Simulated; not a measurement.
**GdMg (Pm-3m) under compression and expansion**

The reference geometry is a structure as deposited in COD; nothing is relaxed.

Common settings: PBE, 9×9×9 k mesh, Fermi–Dirac smearing of 0.05 eV. PAW means the program on its default frozen-core files; LAPW is all-electron LAPW. Site moments are integrated in spheres about the atoms, whose radii differ between the methods.

Input of the first run:

```yaml
crystal:
  lattice:
    - [3.824, 0.0, 0.0]
    - [0.0, 3.824, 0.0]
    - [0.0, 0.0, 3.824]
  atoms:
    - { symbol: Gd, position: [0.0, 0.0, 0.0], spin: 7.0 }
    - { symbol: Mg, position: [0.5, 0.5, 0.5] }
magnetization:
  spin_polarized: true
kpoints:
  mp_grid: { grid: [9, 9, 9] }
scf:
  occupations: { method: fermi_dirac, width: 0.05 }
hamiltonian:
  xc: pbe
  pseudopotentials: { kind: paw }
output:
  forces: true
  stress: true
  eigenvalues: true
  populations: true
```

Command: `dft run input.yaml --threads 1 --pin off --max-ram 3072MiB --backend cpu --events-out ev --progress --plain --runs-dir out`

The input for «volume scaled by 1.12» by LAPW differs from it in these lines, output keys apart:

```diff
-    - [3.824, 0.0, 0.0]
-    - [0.0, 3.824, 0.0]
-    - [0.0, 0.0, 3.824]
+    - [3.9712194891, 0.0, 0.0]
+    - [0.0, 3.9712194891, 0.0]
+    - [0.0, 0.0, 3.9712194891]
-  pseudopotentials: { kind: paw }
+  pseudopotentials: { kind: all_electron, lapw: { basis_error: 0.001 } }
```

The cell shown is scaled evenly to other volumes, and every spin-polarised run starts from the same moments.

The search for lower states is left at its default.

```json
{"V/V₀": "0.7", "Å³/atom": "19.57", "M PAW (μB/cell)": "7.26", "M LAPW (μB/cell)": "7.26", "largest site moment, PAW (μB)": "7.05", "P PAW (GPa)": "25.3", "P LAPW (GPa)": "25.3", "F − F(unpolarised), PAW (meV/atom)": "?"}
{"V/V₀": "0.76", "Å³/atom": "21.25", "M PAW (μB/cell)": "7.37", "M LAPW (μB/cell)": "–", "largest site moment, PAW (μB)": "7.11", "P PAW (GPa)": "17.1", "P LAPW (GPa)": "–", "F − F(unpolarised), PAW (meV/atom)": "-3644"}
{"V/V₀": "0.82", "Å³/atom": "22.93", "M PAW (μB/cell)": "7.52", "M LAPW (μB/cell)": "7.52", "largest site moment, PAW (μB)": "7.17", "P PAW (GPa)": "11.2", "P LAPW (GPa)": "11.2", "F − F(unpolarised), PAW (meV/atom)": "?"}
{"V/V₀": "0.88", "Å³/atom": "24.60", "M PAW (μB/cell)": "7.59", "M LAPW (μB/cell)": "–", "largest site moment, PAW (μB)": "7.20", "P PAW (GPa)": "6.6", "P LAPW (GPa)": "–", "F − F(unpolarised), PAW (meV/atom)": "-3683"}
{"V/V₀": "0.94", "Å³/atom": "26.28", "M PAW (μB/cell)": "7.59", "M LAPW (μB/cell)": "7.59", "largest site moment, PAW (μB)": "7.20", "P PAW (GPa)": "3.0", "P LAPW (GPa)": "3.0", "F − F(unpolarised), PAW (meV/atom)": "-3687"}
{"V/V₀": "1", "Å³/atom": "27.96", "M PAW (μB/cell)": "7.60", "M LAPW (μB/cell)": "7.60", "largest site moment, PAW (μB)": "7.20", "P PAW (GPa)": "0.3", "P LAPW (GPa)": "0.3", "F − F(unpolarised), PAW (meV/atom)": "-3684"}
{"V/V₀": "1.06", "Å³/atom": "29.64", "M PAW (μB/cell)": "7.60", "M LAPW (μB/cell)": "7.60", "largest site moment, PAW (μB)": "7.20", "P PAW (GPa)": "-1.7", "P LAPW (GPa)": "-1.7", "F − F(unpolarised), PAW (meV/atom)": "?"}
{"V/V₀": "1.12", "Å³/atom": "31.31", "M PAW (μB/cell)": "7.59", "M LAPW (μB/cell)": "7.58", "largest site moment, PAW (μB)": "7.19", "P PAW (GPa)": "-3.2", "P LAPW (GPa)": "-3.2", "F − F(unpolarised), PAW (meV/atom)": "-3663"}
{"V/V₀": "1.2", "Å³/atom": "33.55", "M PAW (μB/cell)": "7.56", "M LAPW (μB/cell)": "–", "largest site moment, PAW (μB)": "7.17", "P PAW (GPa)": "-4.6", "P LAPW (GPa)": "–", "F − F(unpolarised), PAW (meV/atom)": "-3644"}
```

Question: Give the missing entry: row "1.06", column "F − F(unpolarised), PAW (meV/atom)".

Answer: -3675.

Question: Fill in "F − F(unpolarised), PAW (meV/atom)" for the row "0.82".

Answer: -3669.

Question: Give the missing entry: row "0.7", column "F − F(unpolarised), PAW (meV/atom)".

Answer: -3606.

The moments survive down to the smallest volume, V/V₀ = 0.7 at 25 GPa, where the largest is 7.05 μB.

Question: Fit a third-order Birch–Murnaghan equation to the PAW pressures of the magnetic runs between 0.85 and 1.11 V₀. What are the zero-pressure volume and bulk modulus?

Answer: V = 28.21 Å³/atom (1.009 V₀), B = 37 GPa, B′ = 3.7, with a worst miss of 0.00 GPa. Cell shape and inner coordinates are held, so these aren't the relaxed crystal's values unless symmetry fixes them.

Without U a semilocal functional puts the f levels too near the Fermi level, which can change moments and the order of magnetic states; site and cell moments are spin moments.  Spin–orbit coupling is left out although heavy atoms are present. With open f shells a run can end in a state that isn't the lowest. The magnetic state is the one that this cell and start allow. It needn't be the compound's measured order, which may need a larger cell or be absent.

Time and hardware: 24 timed runs behind this (inputs of 2 atoms) took 1.8 to 28 s of wall time each (median 7.8 s), on one thread of Arm Neoverse V1. The hosts were shared with other jobs. The program was a development build.
